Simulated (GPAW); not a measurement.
A run of GPAW 26.7.0 is set up as follows.

run.py

```python
from ase import Atoms
from ase.dft.bandgap import bandgap
from ase.io import write
from gpaw import GPAW, PW
from gpaw.response.df import DielectricFunction

atoms = Atoms(['Ir', 'Sn', 'Sn'],
              cell=[[0.0, 3.1043083785, 3.1043083785],
                    [3.1043083785, 0.0, 3.1043083785],
                    [3.1043083785, 3.1043083785, 0.0]],
              scaled_positions=[[0.0, 0.0, 0.0],
                                [0.75, 0.75, 0.75],
                                [0.25, 0.25, 0.25]],
              pbc=True)

calc = GPAW(mode=PW(400),
            xc='PBE',
            kpts={'size': (6, 6, 6), 'gamma': True},
            occupations={'name': 'fermi-dirac', 'width': 0.05},
            nbands=36,
            convergence={'density': 1e-06},
            maxiter=150,
            txt='gpaw.txt')
atoms.calc = calc
energy = atoms.get_potential_energy()
calc.write('gs.gpw')
write('result.traj', atoms)
print(f'Energy: {energy:.6f} eV')
print('Fermi level:', round(calc.get_fermi_level(), 4), 'eV')
print(f'Gap: {bandgap(calc)[0]:.4f} eV, direct: {bandgap(calc, direct=True)[0]:.4f} eV')

dense = calc.fixed_density(kpts={'size': (14, 14, 14), 'gamma': True},
                           nbands=58, convergence={'bands': 52, 'eigenstates': 1e-7},
                           update_fermi_level=True, txt='dense.txt')
dense.write('dense.gpw', mode='all')

df = DielectricFunction('dense.gpw', frequencies={'type': 'nonlinear', 'domega0': 0.05, 'omega2': 10},
                        eta=0.1, ecut=50, nbands=52, rate='eta', txt='df.txt')
for direction in ['x']:
    df.get_dielectric_function(xc='RPA', direction=direction, filename=f'df_{direction}.csv')
```

Potentials or basis: GPAW PAW data sets (gpaw-data 1.2.1), pw.

The run is started by

```console
$ OMP_NUM_THREADS=1 python run.py
```

Task: Estimate the band gap on the k mesh.

Result: None (metal or under the smearing width).

Dielectric function (mean over the directions given):
```
energy (eV)  real part  imaginary part
       0.51    -100.95           73.05
       1.43     -13.40           13.59
       2.42       1.14           10.67
       3.43       1.33            9.36
       4.44       3.61            8.66
       5.31       4.39            9.93
       6.31      -4.67            9.77
       7.29      -4.23            5.54
       8.25      -3.68            3.46
       9.27      -2.40            2.31
      10.16      -2.01            1.85
      11.20      -1.53            1.34
      12.19      -1.16            1.05
      13.24      -0.76            0.88
      14.22      -0.50            0.75
      15.13      -0.50            0.65
      16.21      -0.21            0.47
      17.36      -0.10            0.43
      18.58       0.09            0.30
      19.87       0.25            0.25
```

Caveat: the intraband term hangs on this k mesh; the long-wavelength limit can be off by several per cent where d states take part; independent-particle spectra lack excitons. The run has no spin-orbit coupling, so splittings on Ir are missing.

The GPAW run behind this (3 atoms in its input) took 3.4 min of wall time on one thread of Arm Neoverse V2. The host was shared with other jobs, which can slow a run.
